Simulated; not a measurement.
**TaS2: candidate structures**

Aim: relax 2 candidate structures of TaS2 by the same steps and rank them by energy.

Computed with an electronic-structure code (DFT PBE, scalar-relativistic, plane waves, PAW, unless a step's input says otherwise).

5 further runs of the same task are left out: 5 set aside as unsound or not needed.

### 1 The starting structure

The structure is trigonal, space group R3m (No. 160). The conventional cell has a = 3.338 Å, b = 3.338 Å, c = 18.985 Å, α = 90.00°, β = 90.00°, γ = 120.00°. Ta (site symmetry 3m) has 6 S at 2.47 Å as nearest neighbours. Around S (site symmetry 3m) lie 3 Ta at 2.47 Å.

Coordinates:

```cif
data_structure
_symmetry_space_group_name_H-M 'P 1'
_symmetry_Int_Tables_number 1
_cell_length_a 6.6153
_cell_length_b 6.6153
_cell_length_c 6.6153
_cell_angle_alpha 29.223
_cell_angle_beta 29.223
_cell_angle_gamma 29.223
_cell_volume 61.05
loop_
_atom_site_label
_atom_site_type_symbol
_atom_site_fract_x
_atom_site_fract_y
_atom_site_fract_z
_atom_site_occupancy
Ta1 Ta 0.83325 0.83325 0.83325 1
S1 S 0.41819 0.41819 0.41819 1
S2 S 0.58155 0.58155 0.58155 1
```

This is candidate A: structure listed in a database for this formula (R3m, No. 160).

### 2 Probe: one point at the start (candidate A)

Contents of input.yaml:

```yaml
crystal:
  lattice:
    - [1.6688130158, 0.9634896439, 6.328413583]
    - [-1.6688130158, 0.9634896439, 6.328413583]
    - [0.0, -1.9269792878, 6.328413583]
  atoms:
    - { symbol: Ta, position: [0.83325101, 0.83325101, 0.83325101] }
    - { symbol: S, position: [0.41819492, 0.41819492, 0.41819492] }
    - { symbol: S, position: [0.58155407, 0.58155407, 0.58155407] }
basis:
  ecutwfc: 420
kpoints:
  mp_grid: { grid: [6, 6, 6] }
hamiltonian:
  xc: pbe
scf:
  occupations: { method: gaussian, width: 0.1 }
  lower_state_search: "off"
output:
  forces: true
  stress: true
  eigenvalues: true
```

On the command line:

```console
> dft run input.yaml --threads 1 --pin off --max-ram 2560MiB --backend cpu --events-out ev --progress --plain --runs-dir out
```

Standard output, cut to the lines that bear on the results:

```text
Warning: RAYON_NUM_THREADS=1 ignored (pool sized by the plan → 1); use --threads N
[...]
Pseudopotentials: kind: paw
Pseudopotential: Ta, paw, valence charge 13, recommended cutoff 420 eV (normal), Ta.paw
Pseudopotential: S, paw, valence charge 6, recommended cutoff 420 eV (normal), S.paw
Functional definition: PBE
[...]
Crystal: 3 atoms, lattice volume = 61.052 Å³
Basis set: ecut = 420 eV, 1215 PW (Γ), FFT grids on a1−a3, a2−a3, a3, exchange–correlation on 48×48×90 points (8 copies of the dense FFT grid, shifted against one another)
Bands: 17, of which v1, the nominal top of the filled ones, is band 13 counted from 1 (12 counted from 0)
Symmetry: 6 space group operations
[...]
SCF converged after 7 iterations
Free energy (F): -11739.546234 eV
[...]
E sigma→0 (E₀):  -11739.534271 eV
Entropy (-TS):   -0.023926 eV (-7.975 meV/atom)
Fermi energy:    8.867415 eV
[...]
--- Forces (eV/Å), atoms counted from 1 ---
  atom   1  Ta     0.00000000    -0.00000000     0.00131199
  atom   2  S      0.00000000     0.00000000    -0.24273507
  atom   3  S     -0.00000000    -0.00000000     0.24150151
[...]
--- Stress (GPa, compression-positive) ---
        0.708156       0.000000       0.000000
        0.000000       0.708156      -0.000000
        0.000000      -0.000000       2.964448
  P = ⅓ Tr σ = 1.4603 GPa (14.603 kbar)
--- Band table (eV; the first three rows and the last of 32) ---
  k-point 0: bands = ["-59.1072", "-25.6220", "-25.5167", "-25.5167", "-5.2821", "-3.4745", "2.8682", "6.3585", "6.3585", "7.4787", "7.4787", "8.3492", "9.6119", "12.0646", "12.0646", "12.2833", "12.2833"]
[...]
```

Wall time 2.8 s (1 thread of Arm Neoverse V2, shared host); peak memory 0.33 GiB.

From the probe: pressure 1.5 GPa, largest force 0.24 eV/Å, gap on this mesh none (metal). By this gap the next run takes a mesh of 18×18×18.

### 3 The relaxation (candidate A)

Edit input.yaml of step 2 so:

```diff
@@ -12,3 +12,3 @@
 kpoints:
-  mp_grid: { grid: [6, 6, 6] }
+  mp_grid: { grid: [18, 18, 18] }
 hamiltonian:
@@ -17,3 +17,2 @@
   occupations: { method: gaussian, width: 0.1 }
-  lower_state_search: "off"
 output:
@@ -22 +21,6 @@
   eigenvalues: true
+relax:
+  adjacent_minimum: "off"
+  f_tol: 0.01
+  max_steps: 80
+  cell: { stress_tol: 0.05 }
```

On the command line:

```console
> dft run input.yaml --threads 1 --pin off --max-ram 2560MiB --backend cpu --events-out ev --progress --plain --runs-dir out
```

Standard output:

```text
Warning: RAYON_NUM_THREADS=1 ignored (pool sized by the plan → 1); use --threads N
basis.fft_grid_basis auto: the FFT boxes are laid along the combinations [[1, 0, -1], [0, 1, -1], [0, 0, 1]] of the cell's own vectors, 3.338, 3.338 and 6.615 Å long. The dense box has 24×24×45 points. Along the cell's own vectors, as sized, it would have 45×45×45, 3.52 times as many. Of the 6 symmetry operations that the crystal satisfies within crystal.symmetry.tolerance (time reversal apart; of a slab, those that keep its plane) the dense box along the cell's own vectors carries 6, and the one as laid loses 4 of those. basis.fft_grid_basis: typed keeps the cell's own vectors: state it where this run's energies or levels are differenced outside the engine with another run's, or held beside a run that keeps those vectors.
Engine: dft, aarch64-unknown-linux-gnu
[... 4 set-up lines as earlier in the session ...]
  parameter kappa = 0.804
  parameter beta = 0.06672455060314922
  exchange = pbe_x(kappa = kappa, mu = beta*pi^2/3)
  correlation = pbe_c(beta = beta)
Crystal: 3 atoms, lattice volume = 61.052 Å³
Basis set: ecut = 420 eV, 1215 PW (Γ), FFT grids on a1−a3, a2−a3, a3, exchange–correlation on 48×48×90 points (8 copies of the dense FFT grid, shifted against one another)
Bands: 17, of which v1, the nominal top of the filled ones, is band 13 counted from 1 (12 counted from 0)
[... 1 set-up line as earlier in the session ...]
Space group: R3m (ITA 160), of the structure as read, at distance tolerance 3.9e-5 Å
k-points: 580 of 5832 (time reversal used)
Non-local potential: Ta, projectors of the file, l = 0: 3, l = 1: 2, l = 2: 2, l = 3: 1
Non-local potential: S, projectors of the file, l = 0: 2, l = 1: 2, l = 2: 2
PAW form: soft (Blöchl's): semilocal exchange-correlation on the pseudo side does not see the compensation charge
PAW one-centre angular grid: Ta, 590 points (default); XC on 64 Gauss nodes
PAW one-centre angular grid: S, 110 points (default); XC on 64 Gauss nodes
Initial density: superposition of atomic densities (neutral atoms: chi_scale 0, normalization atom), corrected by the library's trained network
Initial wavefunctions: pseudopotential atomic-orbital guess
Functional: x = pbe(κ = 0.804, μ = 0.2195149727645171), c = pbe(β = 0.06672455060314922)
SCF iter   1: F=—  HF=-11739.550342 eV  |F-HF|=—  |Δ(HF+E_count)|=         —  Δρ=3.34e-3  dr2=2.72e-3  ethr=1.77e-3  ⟨swp⟩=5.6  Hψ=54129  notcnv=0
preconditioner: auto → LDOS  [metal: Δε(μ)=0.012 eV  Ē_g=8.730 eV  σ=0.100 eV  W_gap=0.07  n_scr=16 (ndim 8)  ℏωp=19.6 eV  f_vac=0.029  D(μ)=2.34/eV (n_scr^D=22)  β→1.0]
SCF iter   2: F=—  HF=-11739.554729 eV  |F-HF|=—  |Δ(HF+E_count)|=   4.39e-3  Δρ=7.72e-4  dr2=3.52e-4  ethr=1.09e-5  ⟨swp⟩=2.0  Hψ=19920  notcnv=0
SCF iter   3: F=—  HF=-11739.554732 eV  |F-HF|=—  |Δ(HF+E_count)|=   2.40e-6  Δρ=3.17e-4  dr2=8.92e-5  ethr=1.41e-6  ⟨swp⟩=2.9  Hψ=18666  notcnv=0
SCF iter   4: F=—  HF=-11739.554604 eV  |F-HF|=—  |Δ(HF+E_count)|=   1.28e-4  Δρ=1.17e-4  dr2=8.89e-6  ethr=3.57e-7  ⟨swp⟩=2.0  Hψ=13392  notcnv=0
SCF iter   5: F=—  HF=-11739.554603 eV  |F-HF|=—  |Δ(HF+E_count)|=   9.75e-7  Δρ=2.56e-5  dr2=3.73e-7  ethr=3.56e-8  ⟨swp⟩=2.7  Hψ=15982  notcnv=0
SCF iter   6: F=-11739.554603 eV  HF=-11739.554603 eV  |F-HF|=9.84e-9  |Δ(HF+E_count)|=   4.39e-8  Δρ=4.51e-6  dr2=1.83e-8  ethr=4.00e-10  ⟨swp⟩=6.6  Hψ=47864  notcnv=0
SCF 1 converged in 6 iterations: F = -11739.554603 eV  dr2 = 1.83e-8
relax step   1: F+E_penalty+E_count = -11739.55460317 eV  Δ(F+E_penalty+E_count) = +0.000e0 eV  max|allowed force component| = 1.910e-1 eV/Å  Δτ_max = 0.0000 Å  P = +1.419 GPa  Ω = 61.052 Å³  (6 SCF iters, dr2 threshold 1.00e-7 eV, accepted)
Crystal: 3 atoms, lattice volume = 62.499 Å³
Basis set: ecut = 420 eV, 1233 PW (Γ), FFT grids on a1−a3, a2−a3, a3, exchange–correlation on 48×48×90 points (8 copies of the dense FFT grid, shifted against one another)
Initial density: handed on by an earlier stage of this run
Initial wavefunctions: those handed on with the density
iter 1 solved again at ethr=2.68e-5 eV; its pass at ethr=3.10e-3 eV (dr2=6.71e-3 eV) is discarded
SCF iter   1: F=—  HF=-11739.564129 eV  |F-HF|=—  |Δ(HF+E_count)|=         —  Δρ=2.21e-3  dr2=6.60e-3  ethr=2.68e-5  ⟨swp⟩=1.2  Hψ=66068  notcnv=0
preconditioner: auto → LDOS  [metal: Δε(μ)=0.005 eV  Ē_g=8.660 eV  σ=0.100 eV  W_gap=0.03  n_scr=16 (ndim 8)  ℏωp=19.4 eV  f_vac=0.045  D(μ)=2.37/eV (n_scr^D=22)  β→1.0]
SCF iter   2: F=—  HF=-11739.563548 eV  |F-HF|=—  |Δ(HF+E_count)|=   5.81e-4  Δρ=1.43e-3  dr2=2.83e-3  ethr=2.64e-5  ⟨swp⟩=2.0  Hψ=14722  notcnv=0
SCF iter   3: F=—  HF=-11739.562838 eV  |F-HF|=—  |Δ(HF+E_count)|=   7.10e-4  Δρ=2.23e-4  dr2=4.86e-5  ethr=1.13e-5  ⟨swp⟩=2.0  Hψ=13649  notcnv=0
SCF iter   4: F=—  HF=-11739.562735 eV  |F-HF|=—  |Δ(HF+E_count)|=   1.04e-4  Δρ=5.74e-5  dr2=2.89e-6  ethr=1.94e-7  ⟨swp⟩=2.0  Hψ=14549  notcnv=0
SCF iter   5: F=-11739.562735 eV  HF=-11739.562735 eV  |F-HF|=1.32e-8  |Δ(HF+E_count)|=   2.11e-7  Δρ=1.49e-5  dr2=1.56e-7  ethr=1.20e-9  ⟨swp⟩=7.0  Hψ=50144  notcnv=0
SCF 2 converged in 5 iterations: F = -11739.562735 eV  dr2 = 1.56e-7
relax step   2: F+E_penalty+E_count = -11739.56273486 eV  Δ(F+E_penalty+E_count) = -8.132e-3 eV  max|allowed force component| = 1.557e-1 eV/Å  Δτ_max = 0.0175 Å  P = -0.167 GPa  Ω = 62.499 Å³  energy of the carried Pulay correction = -2.103e-4 eV  (5 SCF iters, dr2 threshold 3.00e-7 eV, accepted)
Crystal: 3 atoms, lattice volume = 64.307 Å³
Basis set: ecut = 420 eV, 1265 PW (Γ), FFT grids on a1−a3, a2−a3, a3, exchange–correlation on 48×48×90 points (8 copies of the dense FFT grid, shifted against one another)
iter 1 solved again at ethr=7.92e-5 eV; its pass at ethr=3.10e-3 eV (dr2=1.98e-2 eV) is discarded
SCF iter   1: F=—  HF=-11739.570869 eV  |F-HF|=—  |Δ(HF+E_count)|=         —  Δρ=3.08e-3  dr2=1.89e-2  ethr=7.92e-5  ⟨swp⟩=1.1  Hψ=60984  notcnv=0
preconditioner: auto → LDOS  [metal: Δε(μ)=0.011 eV  Ē_g=8.644 eV  σ=0.100 eV  W_gap=0.06  n_scr=16 (ndim 8)  ℏωp=19.1 eV  f_vac=0.078  D(μ)=2.38/eV (n_scr^D=22)  β→1.0]
SCF iter   2: F=—  HF=-11739.568819 eV  |F-HF|=—  |Δ(HF+E_count)|=   2.05e-3  Δρ=2.33e-3  dr2=7.26e-3  ethr=7.54e-5  ⟨swp⟩=2.0  Hψ=13937  notcnv=0
SCF iter   3: F=—  HF=-11739.566903 eV  |F-HF|=—  |Δ(HF+E_count)|=   1.92e-3  Δρ=3.87e-4  dr2=2.04e-4  ethr=2.90e-5  ⟨swp⟩=2.0  Hψ=13928  notcnv=0
SCF iter   4: F=—  HF=-11739.566884 eV  |F-HF|=—  |Δ(HF+E_count)|=   1.84e-5  Δρ=1.08e-4  dr2=1.78e-5  ethr=8.14e-7  ⟨swp⟩=2.0  Hψ=14128  notcnv=0
SCF iter   5: F=—  HF=-11739.566883 eV  |F-HF|=—  |Δ(HF+E_count)|=   1.58e-6  Δρ=3.59e-5  dr2=1.22e-6  ethr=7.13e-8  ⟨swp⟩=1.7  Hψ=11543  notcnv=0
SCF iter   6: F=-11739.566883 eV  HF=-11739.566883 eV  |F-HF|=1.88e-8  |Δ(HF+E_count)|=   5.73e-8  Δρ=7.22e-6  dr2=4.80e-8  ethr=1.20e-9  ⟨swp⟩=6.9  Hψ=47011  notcnv=0
SCF 3 converged in 6 iterations: F = -11739.566883 eV  dr2 = 4.80e-8
relax step   3: F+E_penalty+E_count = -11739.56688266 eV  Δ(F+E_penalty+E_count) = -4.148e-3 eV  max|allowed force component| = 3.057e-2 eV/Å  Δτ_max = 0.0408 Å  P = -0.409 GPa  Ω = 64.307 Å³  energy of the carried Pulay correction = -4.661e-4 eV  (6 SCF iters, dr2 threshold 3.00e-7 eV, accepted)
[... 10 lines left out ...]
relax step   4: F+E_penalty+E_count = -11739.56883539 eV  Δ(F+E_penalty+E_count) = -1.953e-3 eV  max|allowed force component| = 4.613e-2 eV/Å  Δτ_max = 0.0278 Å  P = +0.180 GPa  Ω = 65.170 Å³  energy of the carried Pulay correction = -5.857e-4 eV  (5 SCF iters, dr2 threshold 3.00e-7 eV, accepted)
[... 10 lines left out ...]
relax step   5: F+E_penalty+E_count = -11739.56932431 eV  Δ(F+E_penalty+E_count) = -4.889e-4 eV  max|allowed force component| = 5.342e-3 eV/Å  Δτ_max = 0.0155 Å  P = -0.003 GPa  Ω = 65.960 Å³  energy of the carried Pulay correction = -6.937e-4 eV  (5 SCF iters, dr2 threshold 3.00e-7 eV, accepted)
[... 13 lines left out ...]
relax step   6: F+E_penalty+E_count = -11739.56933944 eV  Δ(F+E_penalty+E_count) = -1.512e-5 eV  max|allowed force component| = 4.420e-3 eV/Å  Δτ_max = 0.0098 Å  P = +0.019 GPa  Ω = 66.389 Å³  energy of the carried Pulay correction = -7.517e-4 eV  (8 SCF iters, accepted)
[... 11 lines left out ...]
relax step   7: F+E_penalty+E_count = -11739.57091925 eV  Δ(F+E_penalty+E_count) = -1.580e-3 eV  max|allowed force component| = 4.068e-3 eV/Å  Δτ_max = 0.0000 Å  P = +0.042 GPa  Ω = 66.389 Å³  stress off target by 9.11e-2 GPa  SCF on the basis re-selected at this cell (its energy is not comparable with the rows above)  (6 SCF iters)
[... 12 lines left out ...]
relax step   8: F+E_penalty+E_count = -11739.57099811 eV  Δ(F+E_penalty+E_count) = -7.886e-5 eV  max|allowed force component| = 5.356e-3 eV/Å  Δτ_max = 0.0157 Å  P = +0.029 GPa  Ω = 67.121 Å³  energy of the carried Pulay correction = -1.053e-4 eV  (6 SCF iters, dr2 threshold 2.07e-8 eV, accepted)
[... 9 lines left out ...]
relax step   9: F+E_penalty+E_count = -11739.57097682 eV  Δ(F+E_penalty+E_count) = +2.129e-5 eV  max|allowed force component| = 1.380e-3 eV/Å  Δτ_max = 0.0055 Å  P = +0.007 GPa  Ω = 67.393 Å³  energy of the carried Pulay correction = -1.459e-4 eV  (5 SCF iters, dr2 threshold 7.61e-9 eV, accepted)
Basis set: ecut = 420 eV, 1343 PW (Γ), FFT grids on a1−a3, a2−a3, a3, exchange–correlation on 48×48×100 points (8 copies of the dense FFT grid, shifted against one another)
iter 1 solved again at ethr=6.02e-7 eV; its pass at ethr=3.10e-3 eV (dr2=1.50e-4 eV) is discarded
SCF iter   1: F=—  HF=-11739.570916 eV  |F-HF|=—  |Δ(HF+E_count)|=         —  Δρ=9.33e-5  dr2=1.53e-7  ethr=6.02e-7  ⟨swp⟩=3.1  Hψ=84860  notcnv=0
eigensolver tolerance schedule: the retry pair's looser diagonalisation over-reported the residual by 979.85 of it (diagonalisation noise at 0.23 of the residual, at the tolerance the schedule requests for it); recorded, not acted on — ethr = c·dr2/N_el stays at c = 1.0e-1
preconditioner: auto → LDOS  [metal: Δε(μ)=0.008 eV  Ē_g=8.645 eV  σ=0.100 eV  W_gap=0.04  n_scr=16 (ndim 8)  ℏωp=18.6 eV  f_vac=0.135  D(μ)=2.38/eV (n_scr^D=22)  β→1.0]
SCF iter   2: F=—  HF=-11739.571137 eV  |F-HF|=—  |Δ(HF+E_count)|=   2.21e-4  Δρ=2.30e-6  dr2=3.26e-9  ethr=6.14e-10  ⟨swp⟩=3.3  Hψ=20456  notcnv=0
SCF iter   3: F=—  HF=-11739.571137 eV  |F-HF|=—  |Δ(HF+E_count)|=   5.84e-9  Δρ=5.20e-7  dr2=1.56e-10  ethr=1.30e-11  ⟨swp⟩=2.0  Hψ=15578  notcnv=0
SCF iter   4: F=—  HF=-11739.571137 eV  |F-HF|=—  |Δ(HF+E_count)|=  8.19e-11  Δρ=1.87e-7  dr2=5.57e-11  ethr=1.00e-12  ⟨swp⟩=8.2  Hψ=54490  notcnv=0
SCF iter   5: F=-11739.571137 eV  HF=-11739.571137 eV  |F-HF|=7.28e-12  |Δ(HF+E_count)|=  5.46e-12  Δρ=7.91e-8  dr2=5.71e-12  ethr=1.00e-12  ⟨swp⟩=6.9  Hψ=46457  notcnv=0
SCF 10 converged in 5 iterations: F = -11739.571137 eV  dr2 = 5.71e-12
relax step  10: F+E_penalty+E_count = -11739.57113681 eV  Δ(F+E_penalty+E_count) = -1.600e-4 eV  max|allowed force component| = 1.318e-3 eV/Å  Δτ_max = 0.0000 Å  P = +0.008 GPa  Ω = 67.393 Å³  stress off target by 1.73e-2 GPa  SCF on the basis re-selected at this cell (its energy is not comparable with the rows above)  (5 SCF iters)
basis re-selected at this cell: Δ(F+E_penalty+E_count) = -1.600e-4 eV, ΔP = +0.001 GPa vs the last step (what re-selecting the basis moved, of the pressure what is left beyond the Pulay correction that the steps carried, after the strain that the cell walked since its last selection, with what the two solves' SCF thresholds leave and, on support functions, any second-order correction that the steps lacked; it is no measure of the basis error at this ecutwfc). The dense FFT grid was sized anew with the basis: this SCF ran on 24×24×50 points, the steps before it on 24×24×48, so part of this shift can come from that change (see relax.cell in the input reference). This SCF's stress stands 1.73e-2 GPa from its target on what of the cell is left free (relax.cell.stress_tol is 5.00e-2 GPa) and its largest allowed force component is 1.32e-3 eV/Å (relax.f_tol is 1.00e-2 eV/Å): within both
SCF converged after 5 iterations
Free energy (F): -11739.571137 eV
Harris-Foulkes:  -11739.571137 eV  (|F-HF|=7.28e-12)
Internal energy: -11739.559226 eV  (E = F + TS)
E sigma→0 (E₀):  -11739.565181 eV
Entropy (-TS):   -0.011911 eV (-3.970 meV/atom)
Fermi energy:    7.472795 eV
--- Per-component energies (eV) ---
  E_band       = -243.613048
  E_kinetic    = 579.251974
  E_local      = -1963.032110  (includes V_loc(G=0)·N_el)
  E_nonlocal   = 70.966215
  E_hartree    = 785.594376
  E_xc         = -412.818754
  E_vxc        = -379.066220  (∫ρ·V_xc dr)
  E_paw        = -9597.140490  (= ΣΔE_a)
  E_vpaw       = -122.921778  (= ΣTr[D̂ρ^β])
  E_aug_tail   = 0.000155  (compensation charges beyond the density's cutoff)
  E_ewald      = -1202.380590
  E_smearing   = -0.011911  (= −TS)
  E_closure    = -0.000000  (closes the sum)
  Σ components = -11739.571137   (vs F -11739.571137, Δ=0.00e0)
--- Forces (eV/Å), atoms counted from 1 ---
  atom   1  Ta     0.00000000    -0.00000000     0.00005724
  atom   2  S      0.00000000     0.00000000    -0.00131796
  atom   3  S     -0.00000000    -0.00000000     0.00126085
  max |Σ_I F_I| component: 1.39e-7 eV/Å
--- Stress (GPa, compression-positive) ---
        0.002751       0.000000       0.000000
        0.000000       0.002751      -0.000000
        0.000000      -0.000000       0.017269
  P = ⅓ Tr σ = 0.0076 GPa (0.076 kbar)
--- Band table (eV; the first three rows and the last of 580) ---
  k-point 0: bands = ["-60.5349", "-27.0445", "-26.9325", "-26.9325", "-6.5448", "-4.9367", "1.7662", "5.0353", "5.0353", "6.1514", "6.1514", "6.4396", "8.2601", "10.6962", "10.6962", "10.8155", "10.8155"]
  k-point 1: bands = ["-60.5345", "-27.0428", "-26.9415", "-26.9346", "-6.5018", "-4.9247", "1.8203", "4.8980", "5.0743", "5.9045", "6.0794", "6.5822", "8.2428", "10.6781", "10.6964", "10.7805", "10.7974"]
  k-point 2: bands = ["-60.5333", "-27.0380", "-26.9673", "-26.9405", "-6.3760", "-4.8896", "1.9768", "4.5380", "5.1865", "5.4967", "5.8873", "6.6774", "8.1638", "10.4499", "10.6982", "10.7149", "11.0460"]
  k-point 579: bands = ["-60.5349", "-27.0445", "-26.9325", "-26.9325", "-6.5027", "-5.0206", "2.1028", "5.0313", "5.0313", "5.5126", "6.1594", "6.1594", "8.8119", "10.7132", "10.7132", "10.7874", "10.7874"]
--- Relaxed structure (8 steps of the walk, 8 accepted, 2 SCFs on fresh bases) ---
  F+E_penalty+E_count = -11739.57113681 eV   max|allowed force component| = 1.318e-3 eV/Å   (the final SCF, on the basis selected at the relaxed cell)
  cell:  # Å, volume = 67.3933 Å³
    - [1.6704094643731844, 0.9644113539127563, 6.972369547362917]
    - [-1.6704094643731844, 0.9644113539127563, 6.972369547362917]
    - [-6.608497766572703e-33, -1.928822707825513, 6.972369547362917]
  atoms:
    - { symbol: Ta, position: [0.8332267032273696, 0.8332267032273696, 0.8332267032273696] }
    - { symbol: S, position: [0.42517122372621924, 0.42517122372621924, 0.4251712237262192] }
    - { symbol: S, position: [0.5746020730464116, 0.5746020730464116, 0.5746020730464116] }
```

Wall time 9.8 min (1 thread of Arm Neoverse V2, shared host); peak memory 0.93 GiB.

The steps of the relaxation:

```
step  energy from step 1 (eV/cell)  largest force component (eV/Å)  pressure (GPa)  volume (Å³)
   1                        0.0000                          0.1910            1.42        61.05
   2                       -0.0081                          0.1557           -0.17        62.50
   3                       -0.0123                          0.0306           -0.41        64.31
   4                       -0.0142                          0.0461            0.18        65.17
   5                       -0.0147                          0.0053            0.00        65.96
   6                       -0.0147                          0.0044            0.02        66.39
   7                       -0.0163                          0.0041            0.04        66.39
   8                       -0.0164                          0.0054            0.03        67.12
   9                       -0.0164                          0.0014            0.01        67.39
  10                       -0.0165                          0.0013            0.01        67.39
```

Step 1 is the start. Steps 7, 10 each repeat the geometry before them on a plane-wave basis chosen anew, so the energy can jump there without any move.

Lengths and angles in the start's conventional setting:

|  | before | after | change |
| --- | --- | --- | --- |
| a (Å) | 3.338 | 3.341 | +0.1 % |
| b (Å) | 3.338 | 3.341 | +0.1 % |
| c (Å) | 18.985 | 20.917 | +10.2 % |
| volume (Å³/atom) | 20.35 | 22.46 | +10.4 % |
| shortest distance (Å) | 2.473 | 2.482 | +0.4 % |
| space group (0.01 Å) | R3m | R3m | same |

The end holds layers, chains or molecules that no bond joins, and this functional has no dispersion term, so the space between them comes out too large.

Forces and stress were held to the start's 6 operations: a distortion of lower symmetry was not tested.

[end of part 1 of 4]
